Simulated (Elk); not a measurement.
# Hf in Elk: convergence with swidth ev

Crystal: Hf.

```xyz
1
Lattice="0.0000 2.2200 2.2200 2.2200 0.0000 2.2200 2.2200 2.2200 0.0000" Properties=species:S:1:pos:R:3 pbc="T T T"
Hf    0.0000    0.0000    0.0000
```

This isn't the form of Hf at room conditions, which is hcp.

```yaml
Program: Elk 11.2.3 (patched build)
Task: convergence study
Functional: PBEsol
Potentials_or_basis: APW+lo
rgkmax: 8
k_mesh: 10 × 10 × 10
Occupations: fermi-dirac, width 0.3 eV
Spin: no spin polarisation
```

These are the settings of the first run; the series varies swidth ev, with any setting tied to it.

Hardware: 4 threads of Arm Neoverse V1, with other jobs on the host.

| swidth ev | energy less the tightest run, at zero smearing (meV/atom) | SCF cycles | CPU time (s) | peak memory (GiB) |
| --- | --- | --- | --- | --- |
| 0.3 eV | -8.61 | 17 | 22 | 0.09 |
| 0.2 eV | -1.55 | 17 | 21 | 0.09 |
| 0.15 eV | 0.51 | 17 | 21 | 0.09 |
| 0.1 eV | 1.50 | 17 | 20 | 0.08 |
| 0.05 eV | 0.74 | 17 | 20 | 0.09 |
| 0.025 eV | 0.03 | 17 | 20 | 0.08 |
| 0.01 eV | 0.00 | 17 | 19 | 0.08 |

Against the tightest run, the energy stays within 1 meV/atom from 0.05 eV on. Narrower smearing needs a denser k mesh, so at a fixed mesh the narrowest width isn't the most accurate. The tightest run that finished is the yardstick and may itself not be fully converged.

 Spin-orbit coupling is left out, which matters for the levels of Hf.
